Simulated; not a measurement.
Something may be wrong with this calculation of GaGeTe.

File input.yaml:

```yaml
crystal:
  lattice:
    - [2.0360825463, 1.1755328062, 12.0049082522]
    - [-2.0360825463, 1.1755328062, 12.0049082522]
    - [0.0, -2.3510656124, 12.0049082522]
  atoms:
    - { symbol: Te, position: [0.88636525, 0.88636525, 0.88636525] }
    - { symbol: Te, position: [0.11363475, 0.11363475, 0.11363475] }
    - { symbol: Ge, position: [0.67776313, 0.67776313, 0.67776313] }
    - { symbol: Ge, position: [0.32223687, 0.32223687, 0.32223687] }
    - { symbol: Ga, position: [0.74540703, 0.74540703, 0.74540703] }
    - { symbol: Ga, position: [0.25459297, 0.25459297, 0.25459297] }
hamiltonian:
  xc: lda
  pseudopotential: { kind: paw }
kpoints:
  mp_grid: { grid: [8, 8, 8] }
scf:
  occupations: { method: fermi_dirac, width: 0.05 }
  max_iter: 75
output:
  forces: true
  stress: true
  eigenvalues: true
relax:
  f_tol: 0.01
  max_steps: 40
  cell: { stress_tol: 0.05 }
```

Potentials or basis: as the typed override names.

Launch:

```bash
$ dft run input.yaml --threads 2 --pin off --max-ram 5632MiB --backend cpu --events-out ev --progress --plain --runs-dir out
```

Output:

```text
Error: YAML parse error: error: line 15 column 3: unknown field `pseudopotential`, expected one of xc, dispersion, noncollinear_xc, pseudopotentials, hubbard, deformation_potential_offset, integrals
  --> <input>:15:3
   |
13 | hamiltonian:
14 |   xc: lda
15 |   pseudopotential: { kind: paw }
   |   ^ unknown field `pseudopotential`, expected one of xc, dispersion, noncollinear_xc, pseudopotentials, hubbard, deformation_potential_offset, integrals
16 | kpoints:
17 |   mp_grid: { grid: [8, 8, 8] }
   |
```

How did it end, and where is the flaw?

The input was rejected before any iteration. The input holds a flaw that was put in on purpose: a misspelt key (hamiltonian.pseudopotentials = pseudopotential).

A sound run on the same cell differs in these lines of the main input:
```diff
@@ -15 +15 @@
-  pseudopotential: { kind: paw }
+  pseudopotentials: { kind: paw }
@@ -20 +19,0 @@
-  max_iter: 75
```
